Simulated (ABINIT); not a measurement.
A run of ABINIT 10.8.3 (patched build) is set up as follows.

File run.abi:

```
# Pseudopotentials
pp_dirpath "./"
pseudos "La.GGA_PBE-JTH.xml, S.GGA_PBE-JTH.xml"

# Structure
acell 3*1.0
rprim
     7.7015863798     0.0000000000     0.0000000000
     0.0000000000     7.7015863798     0.0000000000
     0.0000000000     0.0000000000    20.0315882498
ntypat 2
znucl 57 16
natom 4
typat 1 1 2 2
xred
     0.5014480000    -0.0084410000     0.3796390000
    -0.0030720000     0.5072100000     0.6198020000
    -0.0135160000     0.5023180000     0.3450270000
     0.4973820000    -0.0080520000     0.6551370000
chkprim 0
chksymtnons 0
tolsym 1.0e-6

# Plane-wave basis
ecut 544.227725 eV
pawecutdg 40.0
pawxcdev 0

# k points
kptopt 1
ngkpt 7 7 3
nshiftk 1
shiftk 0.0 0.0 0.0

# Exchange and correlation
ixc 11

# Bands and occupations
nband 24
occopt 3
tsmear 0.05 eV

# SCF cycle
nstep 100
tolvrs 1.0e-9

# Output
iomode 3
prtwf 0
prteig 0
prtebands 0
enunit 1
prtvol 2
prtden 1
prtvha 1
prtvclmb 1
prtpot 1
```

Potentials or basis: JTH PAW PBE v2.0.

Command:

```bash
$ abinit run.abi > log 2>&1
```

(1) Predict the band gap on the k mesh.

(2) Predict the largest force.

## Answers

(1) none (metal or under the smearing width).

(2) 0.491 eV/Å.

Run time: the PBE single point behind this (4 atoms in its input) needed 8.1 min of wall time on one thread of Arm Neoverse V2. The host was shared with other jobs.
